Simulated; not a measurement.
**BaCO3: energy along a strain**

BaCO3, R3m, a = 5.376 Å, c = 9.000 Å (as given, not relaxed at this level: -4.9 GPa, forces to 0.22 eV/Å). The structure is a Materials Project entry; whether it is the stable form wasn't checked. The program: LDA, PAW, 420 eV, Γ-centred 6×6×6 mesh on 5 atoms, Gaussian smearing 0.05 eV; no spin polarisation. Cell vectors (Å): 2.688 1.552 3.000; -2.688 1.552 3.000; 0.000 -3.104 3.000. The cell is strained by x per cent times the pattern (0 1 0 0 0 0) in the order xx yy zz yz xz xy (engineering shears), with fractional coordinates held. y is the free energy over the start, V0 = 15.017 Å³/atom.

| x (%) | y (meV/atom) |
| --- | --- |
| -6.00 | 33.36 |
| -4.50 | ? |
| -3.00 | -0.78 |
| -1.50 | -4.28 |
| 0.00 | 0.00 |
| 1.50 | 11.29 |
| 3.00 | 28.88 |
| 4.50 | 52.05 |
| 5.25 | 65.58 |
| 6.00 | 80.24 |

**Question.** Fit y = c1 x + c2 x² + c3 x³ to the other rows, get the stiffness along the pattern, and predict the missing energy.

**Answer.** Least squares on the rows shown. y = 5.2690 x + 1.5757 x² − 0.037953 x³. The clamped-ion stiffness p·C·p = 2 × 15.76 eV × 160.2 / 15.017 Å³ = 336 GPa, which is C22 in these axes (second derivative at the start, which stands under stress). At x = -4.50 the fit asked for gives 11.66 meV/atom. The run gave 11.46 meV/atom, so the fit is 0.20 meV/atom too high, 0.24 % of the span of the series, against an rms of 0.09 meV/atom on the fitted rows. With a term in x⁴ added, a fit to the same known rows predicts 11.46 meV/atom, so most of the miss is curvature that the known rows already hold.

Run times: 10 of the runs behind this (LDA single point; inputs of 5 atoms) needed 1.8 to 4.3 s of wall time each (median 4 s), on one thread (processor not recorded). The program was a development build.
